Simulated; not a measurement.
## How far is PAW off for LiHg?

```
CELL_PARAMETERS angstrom
3.28700 0.00000 0.00000
0.00000 3.28700 0.00000
0.00000 0.00000 3.28700
ATOMIC_POSITIONS crystal
Li 0.00000 0.00000 0.00000
Hg 0.50000 0.50000 0.50000
```

Atoms are numbered in the order listed.

The cell comes from COD entry 9008816, which wasn't checked; take it as a given geometry.

Spin–orbit coupling is left out, though it moves levels of the heavy atoms by tenths of an eV or more.

Methods: DFT, LDA, PAW with the program's default frozen-core files, scalar-relativistic; DFT, LDA, all-electron LAPW, scalar-relativistic.

For PAW: a Γ-centred 12×12×12 k mesh, Fermi–Dirac smearing of 0.05 eV, cutoff 420 eV, no spin polarisation; the PAW files were made with PBE, and the program remakes their frozen cores for this functional. LAPW targets a basis error of 1 meV/atom. The runs share mesh, smearing and spin set-up. Plane-wave (PAW) pressures include the program's estimate of the Pulay term.

Stress and pressure are positive in compression.

Levels count from the Fermi level.

PAW results:

```
                      quantity     PAW
                pressure (GPa)   -3.29
highest filled level at R (eV)  -6.252
  lowest empty level at R (eV)   0.956
highest filled level at Γ (eV)  -6.724
  lowest empty level at Γ (eV)   5.065
```

(1) What does LAPW (all electrons) give for the same quantities?

## Answers

(1) 
```tsv
quantity	LAPW
pressure (GPa)	-3.28
highest filled level at R (eV)	-6.251
lowest empty level at R (eV)	0.954
highest filled level at Γ (eV)	-6.723
lowest empty level at Γ (eV)	5.066
```

Time and hardware: of two timed runs behind this (inputs of 2 atoms), the shorter took 4.8 s of wall time and the longer 11 s, on one thread of Arm Neoverse V1 (where recorded). Some hosts were shared, so the times are rough. The program was a development build.
